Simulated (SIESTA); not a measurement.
SiC (Moissanite 3C):

```xyz
2
Lattice="0.0000 2.1790 2.1790 2.1790 0.0000 2.1790 2.1790 2.1790 0.0000" Properties=species:S:1:pos:R:3 pbc="T T T"
Si    0.0000    0.0000    0.0000
C     3.2685    3.2685    3.2685
```

Program: SIESTA 5.4.2. Alike in all runs: task band structure; no spin polarisation; cell as given; k mesh 10 × 10 × 10; smearing fermi-dirac 0.05 eV; grid cutoff 500 Ry; energy shift 0.003 Ry.

Task: Order these runs on this cell by their pressure, lowest first.
A. level BLYP; potentials or basis PseudoDojo 0.4 standard (PBE files), DZP (energy shift 0.003 Ry)
B. level PBEsol; potentials or basis PseudoDojo 0.4 standard (PBEsol files), DZP (energy shift 0.003 Ry)
C. level LDA; potentials or basis PseudoDojo 0.4 standard (LDA files), DZP (energy shift 0.003 Ry)

Result: C (-2.1 GPa), B (2.9 GPa), A (13.0 GPa).

Caveats: the basis of atomic orbitals isn't converged, which shifts pressures, moduli and gaps; the potentials were made for another functional, which shifts forces and pressure (some runs).

Wall-clock times with 2 atoms in the input: PBEsol band structure, 34 s; LDA band structure, 36 s; BLYP band structure, 36 s. They ran on one thread of Arm Neoverse V2. Each time covers all that its run computed. The hosts were shared with other jobs.
